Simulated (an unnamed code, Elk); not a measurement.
**LuAs (Fm-3m): two all-electron programs compared**

```yaml
crystal:
  lattice:
    - [0.00000, 2.83819, 2.83819]
    - [2.83819, 0.00000, 2.83819]
    - [2.83819, 2.83819, 0.00000]
  atoms:
    - { symbol: Lu, position: [0.50000, 0.50000, 0.50000] }
    - { symbol: As, position: [0.00000, 0.00000, 0.00000] }
```

Cell and positions are as listed in the database, not relaxed. Both programs use LDA, scalar-relativistic bands, a 8×8×8 mesh for the density and a 16×16×16 mesh for the levels. Elk 11.2.3 with local patches: APW+lo, RKmax 7.5, extra and conduction local orbitals on the fine mesh. The unnamed code: LAPW with a basis error target of 1 meV/atom.

(1) How do the interband spectra along x compare, as means of ε₂ over windows of 3 eV (independent particles; Gaussian lines of σ = 0.15 eV in the unnamed code, Lorentzian lines of half width 0.11 eV in Elk)?

Answers

(1) 

| window (eV) | Elk | unnamed code | unnamed code/Elk |
| --- | --- | --- | --- |
| 3 to 6 | 11.16 | 11.50 | 1.03 |
| 6 to 9 | 5.19 | 5.19 | 1.00 |
| 9 to 12 | 1.42 | 1.36 | 0.96 |
| 12 to 15 | 0.89 | 0.87 | 0.98 |
| 15 to 18 | 0.42 | 0.40 | 0.97 |
| 18 to 21 | 0.16 | 0.15 | 0.92 |
| 21 to 24 | 0.10 | 0.09 | – |

Lorentzian tails move some weight between windows, most of all next to a gap or a strong peak.

Keep in mind: these sums move with the mesh, by several per cent and more for small sheets; Fermi surface not resolved by the mesh.

Wall time with 2 atoms in the input: LDA band structure in the unnamed code, 3.1 min on one thread of Intel Xeon Platinum 8488C (Sapphire Rapids). Time covers all that its run computed. The hosts were shared with other jobs. The unnamed code was a development build.
